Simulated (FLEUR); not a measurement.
# YN (P1) in FLEUR: convergence with Kmax

Aim: find how far Kmax must go before the results for YN settle, at PBE. This setting moves, with any that are tied to it; all else stays.

All numbers are computed with FLEUR MaX-R8.1 (later development tree); they aren't measurements. Logs are shortened: lines on timing, memory, paths and dates and some standing lists are left out, and cuts for length are marked.

## Step 1: The cell of the first run

The typed cell holds 2 atoms: a = 3.449 Å, b = 3.449 Å, c = 3.449 Å, α = 60.00°, β = 60.00°, γ = 60.00°.

The cell isn't the ideal one: atoms moved at random.

## Step 2: With Kmax 2.6

The input, inp.xml:

```xml
<?xml version="1.0" encoding="UTF-8" standalone="no"?>
<fleurInput fleurInputVersion="0.39">
   <comment>
      YN                                                                                                  
   </comment>
   <calculationSetup>
      <cutoffs Kmax="2.6" Gmax="16.5" GmaxXC="16.5" numbands="0"/>
      <scfLoop itmax="60" minDistance="0.00001" maxIterBroyd="15" imix="Anderson" alpha="0.05" precondParam="0.0" spinf="2.0" sdNocoIR="T"/>
      <coreElectrons ctail="T" frcor="F" kcrel="0" coretail_lmax="0"/>
      <xcFunctional name="pbe" relativisticCorrections="F"/>
      <magnetism jspins="1"/>
      <soc l_soc="F" theta="0.0" phi="0.0" spav="F"/>
      <expertModes spex="0" secvar="F"/>
      <geometryOptimization l_f="T" forcealpha="1.0" forcemix="BFGS" epsdisp="0.0005" epsforce="0.0002"/>
      <ldaU l_linMix="F" mixParam="0.05" spinf="1.0"/>
   </calculationSetup>
   <cell>
      <bzIntegration valenceElectrons="16.0" mode="hist" fermiSmearingEnergy="0.00183747">
         <kPointListSelection listName="default-1"/>
         <!-- k-points included here -->
         <xi:include xmlns:xi="http://www.w3.org/2001/XInclude" href="kpts.xml"> </xi:include>
      </bzIntegration>
      <!-- symmetry operations included here -->
      <xi:include xmlns:xi="http://www.w3.org/2001/XInclude" href="sym.xml"> </xi:include>
      <bulkLattice scale="1.0">
         <bravaisMatrix>
            <row-1>    0.0000000000000000     4.6080971548370995     4.6080971548370995</row-1>
            <row-2>    4.6080971548370995     0.0000000000000000     4.6080971548370995</row-2>
            <row-3>    4.6080971548370995     4.6080971548370995     0.0000000000000000</row-3>
         </bravaisMatrix>
      </bulkLattice>
   </cell>
   <atomSpecies>
      <species name="Yttrium (Y)" element="Y" atomicNumber="39">
         <mtSphere radius="2.48" gridPoints="829" logIncrement="0.015"/>
         <atomicCutoffs lmax="10" lnonsphr="10"/>
         <electronConfig flipSpins="F">
            <coreConfig>(1s1/2) (2s1/2) (2p1/2) (2p3/2) (3s1/2) (3p1/2) (3p3/2) (3d3/2) (3d5/2)</coreConfig>
            <valenceConfig>(4s1/2) (4p1/2) (4p3/2) (5s1/2) (4d3/2) (4d5/2)</valenceConfig>
            <stateOccupation state="(4d3/2)" spinUp="0.200000" spinDown="0.200000"/>
            <stateOccupation state="(4d5/2)" spinUp="0.300000" spinDown="0.300000"/>
         </electronConfig>
         <energyParameters s="5" p="5" d="4" f="4"/>
         <lo type="SCLO" l="0" n="4" eDeriv="0"/>
         <lo type="SCLO" l="1" n="4" eDeriv="0"/>
         <lo type="SCLO" l="1" n="4" eDeriv="1"/>
         <lo type="SCLO" l="2" n="4" eDeriv="2"/>
         <lo type="SCLO" l="3" n="4" eDeriv="2"/>
      </species>
      <species name="Nitrogen (N)" element="N" atomicNumber="7">
         <mtSphere radius="1.61" gridPoints="539" logIncrement="0.02"/>
         <atomicCutoffs lmax="8" lnonsphr="8"/>
         <electronConfig flipSpins="F">
            <coreConfig>(1s1/2)</coreConfig>
            <valenceConfig>(2s1/2) (2p1/2) (2p3/2)</valenceConfig>
            <stateOccupation state="(2p1/2)" spinUp="0.500000" spinDown="0.500000"/>
            <stateOccupation state="(2p3/2)" spinUp="1.000000" spinDown="1.000000"/>
         </electronConfig>
         <energyParameters s="2" p="2" d="3" f="4"/>
         <lo type="SCLO" l="0" n="2" eDeriv="2"/>
         <lo type="SCLO" l="1" n="2" eDeriv="2"/>
         <lo type="SCLO" l="2" n="3" eDeriv="2"/>
      </species>
   </atomSpecies>
   <atomGroups>
      <atomGroup species="Yttrium (Y)">
         <relPos label="                   1">.0119270000 -.0177810000 .0177320000</relPos>
         <force calculate="T" relaxXYZ="TTT"/>
      </atomGroup>
      <atomGroup species="Nitrogen (N)">
         <relPos label="                   2">.4902740000 -.4949010000 -.4917330000</relPos>
         <force calculate="T" relaxXYZ="TTT"/>
      </atomGroup>
   </atomGroups>
   <output dos="F" band="F" slice="F">
      <checks vchk="F" cdinf="F"/>
      <bandDOS minEnergy="-.5*Htr" maxEnergy="0.5*Htr" sigma="0.015" storeEVData="T"/>
      <vacuumDOS vacdos="F" integ="F" star="F" nstars="0" locx1="0.0" locy1="0.0" locx2="0.0" locy2="0.0" nstm="0" tworkf="0.0"/>
      <unfoldingBand unfoldBand="F" supercellX="1" supercellY="1" supercellZ="1"/>
      <plotting iplot="0" polar="F">
         <plot TwoD="T" vec1="  1.0  0.0  0.0" vec2="  0.0  1.0  0.0" vec3="  0.0  0.0  1.0" zero="  0.0  0.0  0.0" file="plot"/>
      </plotting>
      <chargeDensitySlicing numkpt="0" minEigenval="0.0" maxEigenval="0.0" nnne="0" pallst="F"/>
      <specialOutput eonly="F"/>
      <moessbauerParams electricFieldGradient="T" isomerShift="T" coreHyperfine="T" valenceHyperfine="T"/>
      <magneticCircularDichroism mcd="F" energyLo="-10.0" energyUp="0.0"/>
   </output>
  <!-- We include the file relax.xml here to enable relaxations (see documentation) -->
  <xi:include xmlns:xi="http://www.w3.org/2001/XInclude" href="relax.xml"> <xi:fallback/> </xi:include>
</fleurInput>
```

The input, crystal.txt:

```
YN
&input cartesian=F /
0.0000000000  2.4385000000  2.4385000000
2.4385000000  0.0000000000  2.4385000000
2.4385000000  2.4385000000  0.0000000000
1.8897261246
1.0 1.0 1.0

2
39 0.0119270000  -0.0177810000  0.0177320000
7 0.4902740000  0.5050990000  0.5082670000

&kpt div1=4 div2=4 div3=4 gamma=T /
```

Potentials or basis: all-electron, FLAPW.

Started as:

```bash
inpgen -f crystal.txt -profile fastHighL
# inp.xml edited to the form shown
fleur_MPI
```

The log of the run:

```text
Welcome to FLEUR        (www.flapw.de)
      MaX-Release 8.1          (www.max-centre.eu)

 ========== k-point set info ==========
 Selected k-point list: default-1
 k-point list type: mesh
 4 x 4 x 4
 Number of k points: 36

 ------------Calculation Setup---------------------------
 Number of MPI-tasks      :            1
 Number of PE/node        :            1
 Number of OMP-threads    :            1
 Most efficient MPI parallelization for:
           1           2           3           4           6           9          12          18          36
 Additional eigenvalue parallelization possible
 Number of basis functions:          134
 Approximate size of matrices (H+S) per k-point:         0.001 GB
 --------------------------------------------------------
 Iteration:     1   Distance:      18.96368942 me/bohr^3
 Iteration:     2   Distance:      15.86934363 me/bohr^3
 Iteration:     3   Distance:       6.69285730 me/bohr^3
 Iteration:     4   Distance:       5.43962564 me/bohr^3
 Iteration:     5   Distance:       0.75527567 me/bohr^3
 Iteration:     6   Distance:       0.82523428 me/bohr^3
 Iteration:     7   Distance:       0.14887622 me/bohr^3
 Iteration:     8   Distance:       0.24110550 me/bohr^3
 Iteration:     9   Distance:       0.03092353 me/bohr^3
 Iteration:    10   Distance:       0.01236337 me/bohr^3
 Iteration:    11   Distance:       0.00297684 me/bohr^3
 Iteration:    12   Distance:       0.00242938 me/bohr^3
 Iteration:    13   Distance:       0.00080508 me/bohr^3
 Iteration:    14   Distance:       0.00037025 me/bohr^3
 Iteration:    15   Distance:       0.00021940 me/bohr^3
 Iteration:    16   Distance:       0.00017934 me/bohr^3
 Iteration:    17   Distance:       0.00007067 me/bohr^3
 Iteration:    18   Distance:       0.00001896 me/bohr^3
 Iteration:    19   Distance:       0.00000288 me/bohr^3
 Reset of history

 ********************************************************************
 Run finished successfully
 Stop message:
   Structural relaxation: new displacements generated
 ********************************************************************
```

It took 95 s on 1 thread of Arm Neoverse V2, shared host; peak memory 0.18 GiB.

What came out:

```
Free energy                                           : -93620.2771 eV
Largest force                                         : 0.187 eV/Å
Band gap on the k mesh                                : 0.30 eV, indirect (least direct gap 0.73 eV)
Valence electrons inside the program's atomic spheres : Y 8.66; N 3.76 (radii Y 2.48, N 1.61 bohr)
```

## Step 3: With Kmax 3

inp.xml: that of step 2 with these lines changed.

```diff
@@ -6,3 +6,3 @@
    <calculationSetup>
-      <cutoffs Kmax="2.6" Gmax="16.5" GmaxXC="16.5" numbands="0"/>
+      <cutoffs Kmax="3.0" Gmax="16.5" GmaxXC="16.5" numbands="0"/>
       <scfLoop itmax="60" minDistance="0.00001" maxIterBroyd="15" imix="Anderson" alpha="0.05" precondParam="0.0" spinf="2.0" sdNocoIR="T"/>
```

crystal.txt is that of step 2.

Potentials or basis: all-electron, FLAPW.

Started as:

```bash
inpgen -f crystal.txt -profile fastHighL
# inp.xml edited to the form shown
fleur_MPI
```

It took 98 s on 1 thread of Arm Neoverse V2, shared host; peak memory 0.18 GiB.

Results:

```yaml
Free_energy: -93622.4410 eV
Largest_force: 0.100 eV/Å
Band_gap_on_the_k_mesh: 0.31 eV, indirect (least direct gap 0.58 eV)
Valence_electrons_inside_the_program's_atomic_spheres: Y 8.70; N 3.86 (radii Y 2.48, N 1.61 bohr)
```

## Step 4: With Kmax 3.4

inp.xml: that of step 3 with these lines changed.

```diff
@@ -6,3 +6,3 @@
    <calculationSetup>
-      <cutoffs Kmax="3.0" Gmax="16.5" GmaxXC="16.5" numbands="0"/>
+      <cutoffs Kmax="3.4" Gmax="16.5" GmaxXC="16.5" numbands="0"/>
       <scfLoop itmax="60" minDistance="0.00001" maxIterBroyd="15" imix="Anderson" alpha="0.05" precondParam="0.0" spinf="2.0" sdNocoIR="T"/>
```

crystal.txt is that of step 3.

Started as:

```bash
inpgen -f crystal.txt -profile fastHighL
# inp.xml edited to the form shown
fleur_MPI
```

Run time: 98 s. Hardware: 1 thread of Arm Neoverse V2, shared host; peak memory 0.18 GiB.

What came out:

| Quantity | Value |
| --- | --- |
| Free energy | -93623.1509 eV |
| Largest force | 0.080 eV/Å |
| Band gap on the k mesh | 0.28 eV, indirect (least direct gap 0.57 eV) |
| Valence electrons inside the program's atomic spheres | Y 8.70; N 3.90 (radii Y 2.48, N 1.61 bohr) |

## Step 5: With Kmax 3.8

inp.xml: that of step 4 with these lines changed.

```diff
@@ -6,3 +6,3 @@
    <calculationSetup>
-      <cutoffs Kmax="3.4" Gmax="16.5" GmaxXC="16.5" numbands="0"/>
+      <cutoffs Kmax="3.8" Gmax="16.5" GmaxXC="16.5" numbands="0"/>
       <scfLoop itmax="60" minDistance="0.00001" maxIterBroyd="15" imix="Anderson" alpha="0.05" precondParam="0.0" spinf="2.0" sdNocoIR="T"/>
```

crystal.txt is that of step 4.

Started as:

```bash
inpgen -f crystal.txt -profile fastHighL
# inp.xml edited to the form shown
fleur_MPI
```

Run time: 1.7 min. Hardware: 1 thread of Arm Neoverse V2, shared host; peak memory 0.18 GiB.

What came out:

| Quantity | Value |
| --- | --- |
| Free energy | -93623.3848 eV |
| Largest force | 0.074 eV/Å |
| Band gap on the k mesh | 0.23 eV, indirect (least direct gap 0.59 eV) |
| Valence electrons inside the program's atomic spheres | Y 8.70; N 3.92 (radii Y 2.48, N 1.61 bohr) |

## Step 6: With Kmax 4.2

inp.xml: that of step 5 with these lines changed.

```diff
@@ -6,3 +6,3 @@
    <calculationSetup>
-      <cutoffs Kmax="3.8" Gmax="16.5" GmaxXC="16.5" numbands="0"/>
+      <cutoffs Kmax="4.2" Gmax="16.5" GmaxXC="16.5" numbands="0"/>
       <scfLoop itmax="60" minDistance="0.00001" maxIterBroyd="15" imix="Anderson" alpha="0.05" precondParam="0.0" spinf="2.0" sdNocoIR="T"/>
```

crystal.txt is that of step 5.

Potentials or basis: all-electron, FLAPW.

Started as:

```bash
inpgen -f crystal.txt -profile fastHighL
# inp.xml edited to the form shown
fleur_MPI
```

It took 2 min on 1 thread of Arm Neoverse V2, shared host; peak memory 0.18 GiB.

What came out:

* Free energy: -93623.4662 eV
* Largest force: 0.075 eV/Å
* Band gap on the k mesh: 0.25 eV, indirect (least direct gap 0.59 eV)
* Valence electrons inside the program's atomic spheres: Y 8.70; N 3.93 (radii Y 2.48, N 1.61 bohr)

## Step 7: With Kmax 4.6

inp.xml: that of step 6 with these lines changed.

```diff
@@ -6,3 +6,3 @@
    <calculationSetup>
-      <cutoffs Kmax="4.2" Gmax="16.5" GmaxXC="16.5" numbands="0"/>
+      <cutoffs Kmax="4.6" Gmax="16.5" GmaxXC="16.5" numbands="0"/>
       <scfLoop itmax="60" minDistance="0.00001" maxIterBroyd="15" imix="Anderson" alpha="0.05" precondParam="0.0" spinf="2.0" sdNocoIR="T"/>
```

crystal.txt is that of step 6.

Started as:

```bash
inpgen -f crystal.txt -profile fastHighL
# inp.xml edited to the form shown
fleur_MPI
```

It took 2.4 min on 1 thread of Arm Neoverse V2, shared host; peak memory 0.18 GiB.

Results:

| Item | Value |
| --- | --- |
| Free energy | -93623.4922 eV |
| Largest force | 0.074 eV/Å |
| Band gap on the k mesh | 0.24 eV, indirect (least direct gap 0.59 eV) |
| Valence electrons inside the program's atomic spheres | Y 8.70; N 3.93 (radii Y 2.48, N 1.61 bohr) |

## Step 8: With Kmax 5

inp.xml: that of step 7 with these lines changed.

```diff
@@ -6,3 +6,3 @@
    <calculationSetup>
-      <cutoffs Kmax="4.6" Gmax="16.5" GmaxXC="16.5" numbands="0"/>
+      <cutoffs Kmax="5.0" Gmax="16.5" GmaxXC="16.5" numbands="0"/>
       <scfLoop itmax="60" minDistance="0.00001" maxIterBroyd="15" imix="Anderson" alpha="0.05" precondParam="0.0" spinf="2.0" sdNocoIR="T"/>
```

crystal.txt is that of step 7.

Started as:

```bash
inpgen -f crystal.txt -profile fastHighL
# inp.xml edited to the form shown
fleur_MPI
```

Wall time 3 min (1 thread of Arm Neoverse V2, shared host); peak memory 0.18 GiB.

Results:

- Free energy: -93623.5002 eV
- Largest force: 0.073 eV/Å
- Band gap on the k mesh: 0.24 eV, indirect (least direct gap 0.59 eV)
- Valence electrons inside the program's atomic spheres: Y 8.70; N 3.93 (radii Y 2.48, N 1.61 bohr)

## Step 9: With Kmax 5.5

inp.xml: that of step 8 with these lines changed.

```diff
@@ -6,3 +6,3 @@
    <calculationSetup>
-      <cutoffs Kmax="5.0" Gmax="16.5" GmaxXC="16.5" numbands="0"/>
+      <cutoffs Kmax="5.5" Gmax="16.5" GmaxXC="16.5" numbands="0"/>
       <scfLoop itmax="60" minDistance="0.00001" maxIterBroyd="15" imix="Anderson" alpha="0.05" precondParam="0.0" spinf="2.0" sdNocoIR="T"/>
```

crystal.txt is that of step 8.

Potentials or basis: all-electron, FLAPW.

Started as:

```bash
inpgen -f crystal.txt -profile fastHighL
# inp.xml edited to the form shown
fleur_MPI
```

Wall time 4.2 min (1 thread of Arm Neoverse V2, shared host); peak memory 0.18 GiB.

Results:

| Property | Result |
| --- | --- |
| Free energy | -93623.5029 eV |
| Largest force | 0.073 eV/Å |
| Band gap on the k mesh | 0.24 eV, indirect (least direct gap 0.59 eV) |
| Valence electrons inside the program's atomic spheres | Y 8.70; N 3.93 (radii Y 2.48, N 1.61 bohr) |

## Step 10: Summary

```
Kmax  energy less the tightest run, at zero smearing (meV/atom)  largest force (eV/Å)  gap on the mesh (eV)  SCF cycles  CPU time (s)  peak memory (GiB)
 2.6                                                    1612.77                 0.187                 0.305          20            95               0.18
   3                                                     530.82                 0.100                 0.313          20            98               0.18
 3.4                                                     175.94                 0.080                 0.280          19            98               0.18
 3.8                                                      59.08                 0.074                 0.234          19           100               0.18
 4.2                                                      18.37                 0.075                 0.245          20           120               0.18
 4.6                                                       5.37                 0.074                 0.244          21           150               0.18
   5                                                       1.38                 0.073                 0.243          21           180               0.18
 5.5                                                       0.00                 0.073                 0.243          21           250               0.18
```

Against the tightest run, the largest force stays within 0.005 eV/Å from 3.8 on; the gap on the mesh stays within 0.01 eV from 3.8 on. Not settled before the last step: the energy (to 1 meV/atom). The tightest run that finished is the yardstick and may itself not be fully converged.

Caveats: all runs use coarse meshes.
